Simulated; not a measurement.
AlNi$_{2}$: a faulty run and its cure

Someone meant to compute AlNi$_{2}$ with PBEsol, plane waves and PAW and wrote this input.

```yaml
crystal:
  lattice:
    - [3.9740030242, 0.0, 0.0]
    - [-1.9870015121, 3.4415875737, 0.0]
    - [0.0, 0.0, 4.90425882]
  atoms:
    - { symbol: Al, position: [0.0, 0.0, 0.0] }
    - { symbol: Al, position: [0.6666666667, 0.3333333333, 0.81012594] }
    - { symbol: Ni, position: [0.3333333333, 0.6666666667, 0.68511004] }
    - { symbol: Ni, position: [0.6666666667, 0.3333333333, 0.31488996] }
    - { symbol: Ni, position: [0.0, 0.0, 0.5] }
    - { symbol: Ni, position: [0.3333333333, 0.6666666667, 0.18987406] }
basis:
  ecutwfc: 420
kpoints:
  mp_grid: { grid: [12, 12, 8] }
hamiltonian:
  xc: pbesol
scf:
  occupations: { method: gaussian, width: 0.1 }
  max_iter: 65
output:
  forces: true
  stress: true
  eigenvalues: true
```

Command:

```bash
dft run input.yaml --threads 1 --pin off --max-ram 2560MiB --backend cpu --events-out ev --progress --plain --runs-dir out
```

From the log (HF is the Harris–Foulkes energy, dr2 the density residual in eV):

```text
Pseudopotential: Al, paw, valence charge 3, recommended cutoff 420 eV (normal)
Pseudopotential: Ni, paw, valence charge 18, recommended cutoff 420 eV (normal)
Crystal: 6 atoms, lattice volume = 67.075 Å³
Basis set: ecut = 420 eV, 1337 PW (Γ), exchange–correlation on 54×54×72 points (8 copies of the dense FFT grid, shifted against one another)
Bands: 47, of which v1, the nominal top of the filled ones, is band 39 counted from 1 (38 counted from 0)
Symmetry: 6 space group operations
Space group: P3m1 (ITA 156), of the structure as read, at distance tolerance 4.1e-5 Å
k-points: 131 of 1152 (time reversal used)
PAW frozen core: Al, regenerated for the run's functional, and the local potential with it (the file was generated under x = pbe(κ = 0.804, μ = 0.2195), c = pbe(β = 0.0667))
PAW frozen core: Ni, regenerated for the run's functional, and the local potential with it (the file was generated under x = pbe(κ = 0.804, μ = 0.2195), c = pbe(β = 0.0667))
Initial density: superposition of atomic densities, corrected by the library's trained network
SCF iter   1: HF=-24270.850273 eV  Δρ=2.01e-2  dr2=1.41e-1
SCF iter   2: HF=-24270.826724 eV  Δρ=4.48e-3  dr2=8.11e-3
SCF iter   3: HF=-24270.825464 eV  Δρ=1.25e-3  dr2=1.01e-3
SCF iter   4: HF=-24270.825227 eV  Δρ=3.62e-4  dr2=1.39e-4
SCF iter   5: HF=-24270.825212 eV  Δρ=9.81e-5  dr2=1.22e-5
SCF iter   6: HF=-24270.825195 eV  Δρ=5.40e-5  dr2=1.61e-6
SCF iter   7: F=-24270.825195 eV  HF=-24270.825195 eV  Δρ=1.04e-5  dr2=5.10e-8
SCF 1 converged in 7 iterations: F = -24270.825195 eV  dr2 = 5.10e-8
SCF converged after 7 iterations
Free energy (F): -24270.825195 eV
E sigma→0 (E₀):  -24270.814011 eV
Entropy (-TS):   -0.022369 eV (-3.728 meV/atom)
Fermi energy:    15.719296 eV
--- Forces (eV/Å), atoms counted from 1 ---
  atom   1  Al     0.00000000     0.00000000     1.46575922
  atom   2  Al    -0.00000000    -0.00000000    -1.20435507
  atom   3  Ni     0.00000000     0.00000000    -0.04055035
  atom   4  Ni     0.00000000     0.00000000    -0.17345975
  atom   5  Ni     0.00000000    -0.00000000     0.16955879
  atom   6  Ni    -0.00000000    -0.00000000    -0.21696729
--- Stress (GPa, compression-positive) ---
        6.171091       0.000000      -0.000000
        0.000000       6.171091       0.000000
        0.000000       0.000000      -3.019431
  P = ⅓ Tr σ = 3.1076 GPa (31.076 kbar)
```

**Question.** The run finished without an error. What is wrong all the same?

**Answer.** The fault is two atoms' positions swapped. Two unlike atoms sit on each other's sites. The cure is the atoms on their own sites.

Mended input, as a difference (which also takes the iteration limit of the reference run):

```diff
 crystal:
   atoms:
-    - { symbol: Al, position: [0.0, 0.0, 0.0] }
+    - { symbol: Al, position: [0.33333333, 0.66666667, 0.18987406] }
-    - { symbol: Ni, position: [0.3333333333, 0.6666666667, 0.18987406] }
+    - { symbol: Ni, position: [0.0, 0.0, 0.0] }
 scf:
-  max_iter: 65
```

With the mended input the run converges and gives a pressure of 0.11 GPa, no gap. The faulty run's energy lay 203 meV per atom higher.

The mended run took 47 s on 1 thread of Arm Neoverse N1 (shared host), peak memory 0.52 GiB.